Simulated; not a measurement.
# NbPO5: field gradients at two levels of theory

Cell: a COD entry (listed for 548 K) whose atoms were relaxed with PBE, the cell held.

Space group P4/nmm:1 (No. 129); a = 6.4038, c = 4.1249 Å.

```csv
site,Wyckoff,site symmetry,x,y,z
Nb,2c,4mm,0.5000,0.0000,0.7878
P,2b,-4m2,0.5000,0.5000,0.5000
O5,2c,4mm,0.5000,0.0000,0.2159
O7,8i,.m.,0.0000,0.1941,0.2816
```

One atom of each set is listed.

First run. The numbers come from a DFT calculation (PBE, plane waves and PAW, scalar-relativistic, 420 eV cutoff, Γ-centred 3×3×5 k-points, Fermi–Dirac smearing 0.02 eV).

```csv
site,V_zz (10²¹ V/m²),η
Nb,1.24,0.00
P,0.96,0.00
O5,-0.36,0.00
O7,9.90,0.00
```

Second run. The same atoms and settings, except that the functional is r2SCAN and the cutoff is 500 eV.

Question: What does the second run give?

Answer: 

| site | V_zz | η | change of V_zz |
| --- | --- | --- | --- |
| Nb | 2.02 | 0.00 | +0.78 |
| P | 0.92 | 0.00 | -0.04 |
| O5 | -0.23 | 0.00 | +0.13 |
| O7 | 10.08 | 0.00 | +0.18 |

The largest change of V_zz is on Nb, from 1.24 to 2.02. In per cent, |V_zz| changes by +63 on Nb, -4 on P, +2 on O (all sites that start above 0.5).

Without spin–orbit coupling (the program notes it for Nb) the gradients can shift by some per cent, and by up to a factor of two, as the program warns.
For the first run: At this cell the principal stresses reach 6 GPa in size with PBE, which can matter for small gradients.
For the second run: The largest force is 0.5 eV/Å, so the atoms aren't at the calculated equilibrium and relaxing them would move these values.

Time and hardware: of two timed runs behind this (inputs of 14 atoms), the shorter needed 21 s of wall time and the longer 35 s, on one thread of Arm Neoverse V2. Launch command: `dft run input.yaml --threads 1 --pin off --max-ram 2560MiB --backend cpu --events-out ev --progress --plain --runs-dir out`. The hosts were shared with other jobs. The program was a development build.
